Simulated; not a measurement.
The system is TlCl.

```
Tl Cl
1.0
     3.83400    0.00000    0.00000
     0.00000    3.83400    0.00000
     0.00000    0.00000    3.83400
Tl Cl
1 1
Cartesian
  0.0000 0.0000 0.0000
  1.9170 1.9170 1.9170
```

Base run:

| Item | Value |
| --- | --- |
| Program | unnamed code |
| Functional | PBE0 |
| Potentials or basis | all-electron PAW datasets made for the crystal |
| Cutoff | 270 eV (chosen from the basis error) |
| k mesh | 6 × 6 × 6 |
| Occupations | fermi-dirac, width 0.05 eV |
| Spin | no spin polarisation |

Its results: band gap on the k mesh 3.48 eV, direct; pressure 0.9 GPa.

Q: The run is repeated on the same cell with these changes: functional from PBE0 to HSE06. What comes out?

A: Band gap on the k mesh 2.83 eV, direct; pressure 1.0 GPa.

Caveats: spin-orbit coupling is left out, which as a rule narrows the gap of such compounds by several tenths of an eV.

A k mesh can miss the band edges.
